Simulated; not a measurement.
**Structure relaxation of TiAl₂**

Theory: DFT PBE, scalar-relativistic, plane waves, PAW.

The start is a database structure of TiAl₂, space group I4_1/amd (No. 141).

Input of the last, converged step (default PAW datasets):

```yaml
crystal:
  lattice:
    - [-1.9743548365, 1.9743548365, 12.0765160558]
    - [1.9743548365, -1.9743548365, 12.0765160558]
    - [1.9743548365, 1.9743548365, -12.0765160558]
  atoms:
    - { symbol: Ti, position: [0.67200248, 0.17200248, 0.5] }
    - { symbol: Ti, position: [0.92200248, 0.92200248, 0.0] }
    - { symbol: Ti, position: [0.82799752, 0.32799752, 0.5] }
    - { symbol: Ti, position: [0.07799752, 0.07799752, 0.0] }
    - { symbol: Al, position: [0.41361949, 0.41361949, 0.0] }
    - { symbol: Al, position: [0.25003366, 0.25003366, 0.0] }
    - { symbol: Al, position: [0.74996634, 0.74996634, 0.0] }
    - { symbol: Al, position: [0.33638051, 0.83638051, 0.5] }
    - { symbol: Al, position: [0.16361949, 0.66361949, 0.5] }
    - { symbol: Al, position: [0.49996634, 0.99996634, 0.5] }
    - { symbol: Al, position: [3.366e-05, 0.50003366, 0.5] }
    - { symbol: Al, position: [0.58638051, 0.58638051, 0.0] }
basis:
  ecutwfc: 420
kpoints:
  mp_grid: { grid: [14, 14, 14] }
hamiltonian:
  xc: pbe
scf:
  occupations: { method: gaussian, width: 0.1 }
output:
  forces: true
  stress: true
  eigenvalues: true
relax:
  adjacent_minimum: "off"
  f_tol: 0.01
  max_steps: 80
  cell: { stress_tol: 0.05 }
```

Launched as:

```bash
dft run input.yaml --threads 1 --pin off --max-ram 2560MiB --backend cpu --events-out ev --progress --plain --runs-dir out
```

The run took 17 min on 1 thread of Intel(R) Xeon(R) Platinum 8259CL CPU @ 2.50GHz (Skylake/Cascade Lake), with other jobs on the host, peak memory 1.6 GiB.

End of the output:

```
SCF converged after 8 iterations
Free energy (F): -14303.872977 eV
Harris-Foulkes:  -14303.872977 eV  (|F-HF|=7.28e-12)
Internal energy: -14303.850820 eV  (E = F + TS)
E sigma→0 (E₀):  -14303.861898 eV
Entropy (-TS):   -0.022157 eV (-1.846 meV/atom)
Fermi energy:    10.310623 eV
--- Per-component energies (eV) ---
  E_band       = -643.893555
  E_kinetic    = 1280.073307
  E_local      = -4677.909012  (includes V_loc(G=0)·N_el)
  E_nonlocal   = 118.820823
  E_hartree    = 2038.301619
  E_xc         = -711.679595
  E_vxc        = -724.648725  (∫ρ·V_xc dr)
  E_paw        = -7932.611365  (= ΣΔE_a)
  E_vpaw       = -716.833655  (= ΣTr[D̂ρ^β])
  E_aug_tail   = 0.000470  (compensation charges beyond the density's cutoff)
  E_ewald      = -4418.847067
  E_smearing   = -0.022157  (= −TS)
  E_closure    = 0.000000  (closes the sum)
  Σ components = -14303.872977   (vs F -14303.872977, Δ=0.00e0)
--- Forces (eV/Å), atoms counted from 1 ---
  atom   1  Ti     0.00000000     0.00000000     0.00012509
  atom   2  Ti     0.00000000     0.00000000     0.00012509
  atom   3  Ti     0.00000000     0.00000000    -0.00012509
  atom   4  Ti     0.00000000     0.00000000    -0.00012509
  atom   5  Al     0.00000000     0.00000000     0.00148182
  atom   6  Al     0.00000000     0.00000000     0.00071338
  atom   7  Al     0.00000000     0.00000000    -0.00071338
  atom   8  Al     0.00000000     0.00000000    -0.00148182
  atom   9  Al     0.00000000     0.00000000     0.00148182
  atom  10  Al     0.00000000     0.00000000    -0.00071338
  atom  11  Al     0.00000000     0.00000000     0.00071338
  atom  12  Al     0.00000000     0.00000000    -0.00148182
  max |Σ_I F_I| component: 3.47e-18 eV/Å
--- Stress (GPa, compression-positive) ---
        0.011216       0.000000       0.000000
        0.000000       0.011216       0.000000
        0.000000       0.000000       0.009783
  P = ⅓ Tr σ = 0.0107 GPa (0.107 kbar)
--- Relaxed structure (4 steps of the walk, 4 accepted, 1 SCFs on fresh bases) ---
  F+E_penalty+E_count = -14303.87297707 eV   max|allowed force component| = 1.482e-3 eV/Å   (the final SCF, on the basis selected at the relaxed cell)
  cell:  # Å, volume = 191.4312 Å³
    - [-1.984240, 1.984240, 12.155267]
    - [1.984240, -1.984240, 12.155267]
    - [1.984240, 1.984240, -12.155267]
  atoms:
    - { symbol: Ti, position: [0.672133, 0.172133, 0.5] }
    - { symbol: Ti, position: [0.922133, 0.922133, 0.000000] }
    - { symbol: Ti, position: [0.827867, 0.327867, 0.500000] }
    - { symbol: Ti, position: [0.077867, 0.077867, 0.000000] }
    - { symbol: Al, position: [0.413515, 0.413515, 0.000000] }
    - { symbol: Al, position: [0.250128, 0.250128, 0.000000] }
    - { symbol: Al, position: [0.749872, 0.749872, 0.000000] }
    - { symbol: Al, position: [0.336485, 0.836485, 0.5] }
    - { symbol: Al, position: [0.163515, 0.663515, 0.5] }
    - { symbol: Al, position: [0.499872, 0.999872, 0.5] }
    - { symbol: Al, position: [0.000128, 0.500128, 0.500000] }
    - { symbol: Al, position: [0.586485, 0.586485, 0.000000] }
```

Total energies depend on the potentials used, so only differences within one code and one set of settings carry meaning.

The result has space group I4_1/amd (No. 141). Ti has 10 Al at 2.74–2.88 Å and 2 Ti at 3.03 Å; Al on Wyckoff site e (4 atoms of the primitive cell) has 6 Al at 2.73–2.89 Å and 6 Ti at 2.81–2.88 Å; Al on Wyckoff site e (4 atoms of the primitive cell) has 4 Ti at 2.74 Å and 8 Al at 2.81–2.89 Å.

Against the elements it lies at -0.43 eV/atom. Formation energies are uncorrected and refer to the elements' standard structures at the same level.

For metals, differences of a few meV/atom aren't resolved.

A structure relaxed within its symmetry needn't be a true minimum.